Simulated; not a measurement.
# Nb (Im-3m): notebook

One crystal, Nb, is run at these levels: RPBE+D4, BLYP+D4; tasks: relaxation of cell and atoms.

Everything below comes from runs of the program. Logs are shortened: lines on timing, memory, paths and dates and some standing lists are left out, and cuts for length are marked.

## (1) The crystal as given

The structure is cubic, space group Im-3m (No. 229). Conventional cell: a = 3.328 Å, b = 3.328 Å, c = 3.328 Å, α = 90.00°, β = 90.00°, γ = 90.00°. Nb (site symmetry m-3m) has 8 Nb at 2.88 Å as nearest neighbours.

## (2) Relaxation of cell and atoms, RPBE+D4

File input.yaml:

```yaml
crystal:
  lattice:
    - [-1.66395, 1.66395, 1.66395]
    - [1.66395, -1.66395, 1.66395]
    - [1.66395, 1.66395, -1.66395]
  atoms:
    - { symbol: Nb, position: [0.0, 0.0, 0.0] }
hamiltonian:
  xc: rpbe
  pseudopotentials: { kind: paw }
  dispersion: d4
kpoints:
  mp_grid: { grid: [11, 11, 11] }
scf:
  occupations: { method: fermi_dirac, width: 0.05 }
output:
  forces: true
  stress: true
relax:
  f_tol: 0.01
  max_steps: 40
  cell: { stress_tol: 0.05 }
```

Potentials or basis: built-in PAW.

Launch:

```console
$ dft run input.yaml --threads 2 --pin off --max-ram 5632MiB --backend cpu --events-out ev --progress --plain --runs-dir out
```

The program printed:

```text
Warning: RAYON_NUM_THREADS=2 ignored (pool sized by the plan → 2); use --threads N
Engine: dft, x86_64-unknown-linux-gnu
Pseudopotentials: kind: paw
Pseudopotential: Nb, paw, valence charge 13, recommended cutoff 420 eV (normal), Nb.paw
Functional definition: RPBE
  parameter kappa = 0.804
  parameter beta = 0.06672455060314922
  exchange = rpbe_x(kappa = kappa, mu = beta*pi^2/3)
  correlation = pbe_c(beta = beta)
Crystal: 1 atoms, lattice volume = 18.428 Å³
Basis set: ecut = 420 eV, 369 PW (Γ), exchange–correlation on 40×40×40 points (8 copies of the dense FFT grid, shifted against one another)
Bands: 11, of which v1, the nominal top of the filled ones, is band 7 counted from 1 (6 counted from 0)
Symmetry: 48 space group operations
Space group: Im-3m (ITA 229), of the structure as read, at distance tolerance 2.6e-5 Å
k-points: 56 of 1331
Non-local potential: Nb, projectors of the file, l = 0: 3, l = 1: 2, l = 2: 2, l = 3: 1
PAW form: soft (Blöchl's): semilocal exchange-correlation on the pseudo side does not see the compensation charge
PAW frozen core: Nb, regenerated for the run's functional, and the local potential with it (the file was generated under x = pbe(κ = 0.804, μ = 0.2195149727645171), c = pbe(β = 0.06672455060314922))
PAW one-centre angular grid: Nb, 590 points (default); XC on 64 Gauss nodes
Initial density: superposition of atomic densities (neutral atoms: chi_scale 0, normalization atom), corrected by the library's trained network
Initial wavefunctions: pseudopotential atomic-orbital guess
Functional: x = rpbe, c = pbe(β = 0.06672455060314922)
SCF iter   1: F=—  HF=-4559.756303 eV  |F-HF|=—  |Δ(HF+E_count)|=         —  Δρ=3.91e-3  dr2=2.27e-3  ethr=1.77e-3  ⟨swp⟩=5.0  Hψ=3584  notcnv=0
preconditioner: auto → none  [metal: Δε(μ)=0.059 eV  Ē_g=7.459 eV  σ=0.050 eV  W_gap=0.27  n_scr=0 (ndim 8)  ℏωp=19.3 eV  f_vac=0.000  D(μ)=1.75/eV (n_scr^D=18)]
SCF iter   2: F=—  HF=-4559.756109 eV  |F-HF|=—  |Δ(HF+E_count)|=   1.94e-4  Δρ=1.58e-3  dr2=2.09e-4  ethr=1.74e-5  ⟨swp⟩=2.3  Hψ=1310  notcnv=0
SCF iter   3: F=—  HF=-4559.756186 eV  |F-HF|=—  |Δ(HF+E_count)|=   7.70e-5  Δρ=5.67e-4  dr2=2.77e-5  ethr=1.61e-6  ⟨swp⟩=1.0  Hψ=609  notcnv=0
SCF iter   4: F=—  HF=-4559.756199 eV  |F-HF|=—  |Δ(HF+E_count)|=   1.33e-5  Δρ=3.40e-5  dr2=3.69e-8  ethr=2.13e-7  ⟨swp⟩=2.0  Hψ=901  notcnv=0
iter 5 did not close the SCF: its close was put off for the readings that it lacked (scf_convergence_deferred on its scf_iter line)
SCF iter   5: F=-4559.756199 eV  HF=-4559.756199 eV  |F-HF|=4.97e-10  |Δ(HF+E_count)|=   4.29e-8  Δρ=3.41e-6  dr2=1.08e-9  ethr=2.84e-10  ⟨swp⟩=2.7  Hψ=986  notcnv=0
SCF iter   6: F=-4559.756199 eV  HF=-4559.756199 eV  |F-HF|=6.37e-12  |Δ(HF+E_count)|=  3.64e-10  Δρ=6.12e-7  dr2=2.14e-11  ethr=8.30e-12  ⟨swp⟩=1.9  Hψ=1655  notcnv=0
SCF 1 converged in 6 iterations: F = -4559.756199 eV  dr2 = 2.14e-11
relax step   1: F+E_penalty+E_count = -4559.75619929 eV  Δ(F+E_penalty+E_count) = +0.000e0 eV  max|allowed force component| = 0.000e0 eV/Å  Δτ_max = 0.0000 Å  P = -4.014 GPa  Ω = 18.428 Å³  (6 SCF iters, dr2 threshold 1.00e-7 eV, accepted)
Crystal: 1 atoms, lattice volume = 17.003 Å³
Basis set: ecut = 420 eV, 321 PW (Γ), exchange–correlation on 40×40×40 points (8 copies of the dense FFT grid, shifted against one another)
Initial density: handed on by an earlier stage of this run
Initial wavefunctions: those handed on with the density
[... 24 lines left out ...]
SCF 4 converged in 2 iterations: F = -4559.761946 eV  dr2 = 3.26e-8
relax step   4: F+E_penalty+E_count = -4559.76194590 eV  Δ(F+E_penalty+E_count) = -2.253e-5 eV  max|allowed force component| = 0.000e0 eV/Å  Δτ_max = 0.0000 Å  P = +0.006 GPa  Ω = 17.984 Å³  energy of the carried Pulay correction = +1.008e-4 eV  (2 SCF iters, dr2 threshold 1.00e-7 eV, accepted)
Initial wavefunctions: pseudopotential atomic-orbital guess (no wavefunctions were taken with the density)
iter 1 solved again at ethr=1.26e-8 eV; its pass at ethr=3.10e-3 eV (dr2=1.64e-6 eV) is discarded
SCF iter   1: F=—  HF=-4559.761848 eV  |F-HF|=—  |Δ(HF+E_count)|=         —  Δρ=4.51e-5  dr2=8.51e-8  ethr=1.26e-8  ⟨swp⟩=3.1  Hψ=5440  notcnv=0
SCF iter   2: F=—  HF=-4559.761849 eV  |F-HF|=—  |Δ(HF+E_count)|=   2.46e-7  Δρ=2.07e-5  dr2=1.62e-8  ethr=6.54e-10  ⟨swp⟩=2.0  Hψ=913  notcnv=0
SCF iter   3: F=—  HF=-4559.761849 eV  |F-HF|=—  |Δ(HF+E_count)|=   2.00e-8  Δρ=2.10e-6  dr2=3.15e-10  ethr=1.24e-10  ⟨swp⟩=3.0  Hψ=996  notcnv=0
SCF iter   4: F=—  HF=-4559.761849 eV  |F-HF|=—  |Δ(HF+E_count)|=  2.77e-10  Δρ=6.95e-7  dr2=1.83e-11  ethr=2.42e-12  ⟨swp⟩=2.1  Hψ=884  notcnv=0
SCF iter   5: F=-4559.761849 eV  HF=-4559.761849 eV  |F-HF|=2.73e-12  |Δ(HF+E_count)|=  4.00e-11  Δρ=7.93e-8  dr2=2.61e-13  ethr=1.00e-12  ⟨swp⟩=5.0  Hψ=2059  notcnv=0
SCF 5 converged in 5 iterations: F = -4559.761849 eV  dr2 = 2.61e-13
relax step   5: F+E_penalty+E_count = -4559.76184863 eV  Δ(F+E_penalty+E_count) = +9.727e-5 eV  max|allowed force component| = 0.000e0 eV/Å  Δτ_max = 0.0000 Å  P = +0.006 GPa  Ω = 17.984 Å³  stress off target by 6.14e-3 GPa  SCF on the basis re-selected at this cell (its energy is not comparable with the rows above)  (5 SCF iters)
basis re-selected at this cell: Δ(F+E_penalty+E_count) = +9.727e-5 eV, ΔP = -0.000 GPa vs the last step (what re-selecting the basis moved, of the pressure what is left beyond the Pulay correction that the steps carried, after the strain that the cell walked since its last selection, with what the two solves' SCF thresholds leave and, on support functions, any second-order correction that the steps lacked; it is no measure of the basis error at this ecutwfc). This SCF's stress stands 6.14e-3 GPa from its target on what of the cell is left free (relax.cell.stress_tol is 5.00e-2 GPa) and its largest allowed force component is 0.00e0 eV/Å (relax.f_tol is 1.00e-2 eV/Å): within both
SCF converged after 5 iterations
Free energy (F): -4559.761849 eV
Harris-Foulkes:  -4559.761849 eV  (|F-HF|=2.73e-12)
Internal energy: -4559.746668 eV  (E = F + TS)
E sigma→0 (E₀):  -4559.754259 eV
Entropy (-TS):   -0.015180 eV (-15.180 meV/atom)
Fermi energy:    17.845814 eV
--- Per-component energies (eV) ---
  E_band       = -66.143416
  E_kinetic    = 395.339910
  E_local      = -691.407811  (includes V_loc(G=0)·N_el)
  E_nonlocal   = 118.963883
  E_hartree    = 215.589621
  E_xc         = -176.061035
  E_vxc        = -213.321472  (∫ρ·V_xc dr)
  E_paw        = -3080.038179  (= ΣΔE_a)
  E_vpaw       = -106.897180  (= ΣTr[D̂ρ^β])
  E_aug_tail   = 0.000007  (compensation charges beyond the density's cutoff)
  E_ewald      = -1341.457054
  E_disp       = -0.590082  (pairwise vdW)
  E_core_change = -0.085928  (= ΣΔE_core)
  E_smearing   = -0.015180  (= −TS)
  E_closure    = 0.000000  (closes the sum)
  Σ components = -4559.761849   (vs F -4559.761849, Δ=0.00e0)
--- Forces (eV/Å), atoms counted from 1 ---
  atom   1  Nb    -0.00000000    -0.00000000     0.00000000
  max |Σ_I F_I| component: 2.05e-32 eV/Å
--- Stress (GPa, compression-positive) ---
        0.006145      -0.000000      -0.000000
       -0.000000       0.006145      -0.000000
       -0.000000      -0.000000       0.006145
  P = ⅓ Tr σ = 0.0061 GPa (0.061 kbar)
--- Relaxed structure (4 steps of the walk, 3 accepted, 1 SCFs on fresh bases) ---
  F+E_penalty+E_count = -4559.76184863 eV   max|allowed force component| = 0.000e0 eV/Å   (the final SCF, on the basis selected at the relaxed cell)
  cell:  # Å, volume = 17.9844 Å³
    - [-1.650485279297449, 1.650485279297449, 1.650485279297449]
    - [1.650485279297449, -1.650485279297449, 1.650485279297449]
    - [1.650485279297449, 1.650485279297449, -1.650485279297449]
  atoms:
    - { symbol: Nb, position: [0.0, 0.0, 0.0] }
```

It took 2.9 s on 2 threads of Intel Xeon at 2.70GHz, shared host; peak memory 0.31 GiB.

What came out:

- Free energy: -4559.7618 eV
- Relaxed volume: 17.98 Å³/atom
- Relaxed cell: a = 2.859 Å, b = 2.859 Å, c = 2.859 Å, α = 109.47°, β = 109.47°, γ = 109.47°
- Space group after relaxing (to 0.05 Å): Im-3m (No. 229)
- Energy gained by relaxing: 5.6 meV/atom
- Ionic steps: 4
- Pressure after relaxing: 0.0 GPa

The path:
| step | energy change (eV) | largest force (eV/Å) | volume (Å³) |
| --- | --- | --- | --- |
| 1 | 0.0000 | 0.0000 | 18.43 |
| 2 | -0.0057 | 0.0000 | 18.01 |
| 3 | -0.0057 | 0.0000 | 17.98 |
| 4 | -0.0057 | 0.0000 | 17.98 |

Final structure:
```
Nb
1.0
    -1.65049    1.65049    1.65049
     1.65049   -1.65049    1.65049
     1.65049    1.65049   -1.65049
Nb
1
Direct
  0.00000 0.00000 0.00000
```

Caveat: the plane-wave basis is chosen anew once the cell has moved, so the energies of steps on either side of that aren't comparable; the PAW data sets come from PBE, with cores solved anew for the run's functional, which leaves a small shift of forces and pressure.

[end of part 1 of 2]
